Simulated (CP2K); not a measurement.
Crystal: NaTiO2.

```
CELL_PARAMETERS angstrom
5.67240 0.00000 0.00000
4.87210 2.90496 0.00000
4.87210 1.34224 2.57627
ATOMIC_POSITIONS crystal
Ti 0.50000 0.50000 0.50000
Na 0.00000 0.00000 0.00000
O 0.23620 0.23620 0.23620
O 0.76380 0.76380 0.76380
```

The cell comes from a database or a generator and needn't be the stable form of this composition.

Base run:

```yaml
Program: CP2K 2026.2
Functional: PBEsol
Potentials_or_basis: POTENTIAL_UZH Ti GTH-PBE-q12, Na GTH-PBE-q9, O GTH-PBE-q6; TZVP-MOLOPT-PBE-GTH basis
Density_cutoff: 19048 eV
k_mesh: 10 × 10 × 10
Occupations: fermi-dirac, width 0.05 eV
Spin: no spin polarisation
```

Its results: band gap on the k mesh none (metal or under the smearing width); pressure -2.3 GPa; largest force 0.048 eV/Å.

Question: After a change of settings the same cell gave: band gap on the k mesh none (metal or under the smearing width); pressure -19.3 GPa; largest force 1.531 eV/Å. Which change was it?
A. functional from PBEsol to PBE
B. functional from PBEsol to LDA
C. functional from PBEsol to PW91
D. functional from PBEsol to HLE16

Answer: D.

Caveats: the potentials were made for another functional, which shifts forces and pressure; the basis of atomic orbitals isn't converged, which shifts pressures, moduli and gaps; an odd number of electrons without spin polarisation forces a metal; a magnetic or distorted state may lie lower; semilocal functionals often make such compounds metallic where correlation or magnetic order opens a gap, which also shifts bond lengths; the potentials were made for a functional far from this one (some runs).

Timing: 7 timed runs behind this (inputs of 4 atoms) took 6.4 to 14 min of wall time each (median 7 min), on one thread of Arm Neoverse V1. For example: LDA band structure, 6.4 min; PBE single point, 6.6 min; PBEsol band structure, 6.7 min; PW91 single point, 7.1 min; HLE16 single point, 10 min. Launch command of the longest: `OMP_NUM_THREADS=1 cp2k.psmp -i natio2_bands.inp -o natio2_bands.out`. The times give a sense of scale, and aren't a controlled comparison. The hosts were shared, so the times are rough.
